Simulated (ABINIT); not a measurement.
Write an ASE script for ABINIT 10.8.3 (patched build) that does the following.

```
Task                : single point
Functional          : PBE
Potentials or basis : JTH PAW PBE v2.0
Cutoff              : 626 eV
k mesh              : 8 × 8 × 5
Occupations         : fermi-dirac, width 0.05 eV
Spin                : no spin polarisation
Fine-grid cutoff    : 1224.51 eV
```

CdO:

```xyz
4
Lattice="3.6439 0.0000 0.0000 -1.8219 3.1557 0.0000 0.0000 0.0000 5.7285" Properties=species:S:1:pos:R:3 pbc="T T T"
Cd    0.0000    2.1038    5.7208
Cd    1.8219    1.0519    2.8566
O     0.0000    2.1038    2.2126
O     1.8219    1.0519    5.0768
```

Measurements of this composition are mostly on another form, of space group No. 225.

These files were run (other wordings do the same):

run.py

```python
import json, os
import numpy as np
from ase.units import GPa
from ase.calculators.abinit import Abinit, AbinitProfile
from ase import Atoms

atoms = Atoms(['Cd', 'Cd', 'O', 'O'],
              cell=[[3.6438946123, 0.0, 0.0], [-1.8219473062, 3.155705303, 0.0], [0.0, 0.0, 5.72849411]],
              scaled_positions=[[0.3333333333, 0.6666666667, 0.99866152], [0.6666666667, 0.3333333333, 0.49866152], [0.3333333333, 0.6666666667, 0.38623848], [0.6666666667, 0.3333333333, 0.88623848]],
              pbc=True)

profile = AbinitProfile(command='mpirun --bind-to none -np 4 abinit', pp_paths=[os.path.abspath('pseudos')])
params = dict(
    pps='pawxml', xc='PBE',
    ecut=625.8619,
    pawecutdg=1224.5124,
    pawxcdev=0,
    kptopt=1,
    ngkpt=[8, 8, 5],
    nshiftk=1,
    shiftk=[0.0, 0.0, 0.0],
    ixc=11,
    nband=22,
    occopt=3,
    tsmear=0.05,
    nstep=100,
    tolvrs=1e-09,
    prtwf=0,
    prtden=0,
)

atoms.calc = Abinit(profile=profile, directory='run', **params)
energy = atoms.get_potential_energy()
forces = atoms.get_forces()
stress = atoms.get_stress()
print(f'energy {energy:.6f} eV')
print('forces (eV/A)')
print(np.round(forces, 5))
print('stress (GPa, Voigt, tension positive)', np.round(stress / GPa, 4))
json.dump(dict(energy=energy, forces=forces.tolist(), stress=stress.tolist(), cell=atoms.cell.tolist(), frac=atoms.get_scaled_positions(wrap=False).tolist()), open('results.json', 'w'))
```

Potentials or basis: JTH PAW PBE v2.0.

Run with:

```console
$ python run.py
```

It gave:

```yaml
Pressure: 2.4 GPa
Largest_force: 0.011 eV/Å
Band_gap_on_the_k_mesh: none (metal or under the smearing width)
Valence_electrons_inside_the_program's_atomic_spheres: Cd 10.46; O 4.48
```

It took 24 s on 4 threads of Arm Neoverse V2, with other jobs on the host, peak memory 0.48 GiB.
